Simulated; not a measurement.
Method: DFT PBE, scalar-relativistic, plane waves, PAW.

Cutoff 420 eV; k points 10×10×10 on the computed 2-atom cell (Γ-centred); Gaussian smearing, width 0.10 eV; no spin polarisation.

Structure with the computed forces (eV/Å) in the last three columns:

```xyz
2
Lattice="-0.0593 3.0434 3.0588 3.0473 -0.0593 3.0588 2.9881 2.9841 0.0000" Properties=species:S:1:pos:R:3:forces:R:3 pbc="T T T" pressure_GPa=-3.88
Y     0.0000    0.0000    0.0310    0.0000    0.0000   -0.1380
Zn    2.9881    2.9841    3.0278    0.0000    0.0000    0.1380
```

Stress tensor (GPa, compression positive):

```
-3.84 -0.25  0.00
-0.25 -3.71  0.00
 0.00  0.00 -4.10
```

Time and hardware: the PBE single point behind this (2 atoms in its input) needed 50 s of wall time on one thread (processor not recorded). The program was a development build.
